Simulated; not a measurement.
Li2O: equation of state with LDA

Crystal: Li2O.

```
O Li
1.0
     0.00000    2.32685    2.32685
     2.32685    0.00000    2.32685
     2.32685    2.32685    0.00000
O Li
1 2
Cartesian
  0.0000 0.0000 0.0000
  1.1634 1.1634 1.1634
  3.4903 3.4903 3.4903
```

The cell comes from a database or a generator and needn't be the stable form of this composition.

```json
{
  "Program": "unnamed code",
  "Task": "equation of state",
  "Functional": "LDA",
  "Potentials or basis": "all-electron LAPW, scalar-relativistic",
  "Basis error allowed": "0.002 eV/atom",
  "k mesh": "10 × 10 × 10",
  "Occupations": "fermi-dirac, width 0.05 eV",
  "Spin": "no spin polarisation"
}
```

```yaml
Equilibrium_volume: "7.57 Å³/atom (rough: see the caveat)"
Bulk_modulus: 94 GPa (rough)
```

Energy against volume, from the lowest point:
```csv
volume (Å³/atom),energy (meV/atom)
7.895,0.00
8.063,4.65
8.231,10.90
8.399,18.57
8.567,27.53
8.735,37.63
8.903,48.76
```

All runs of the series together: 9 s on 2 threads of Intel(R) Xeon(R) 6975P-C (Granite Rapids), with other jobs on the host.

Caveat: the minimum lies near or beyond the end of the volumes run.
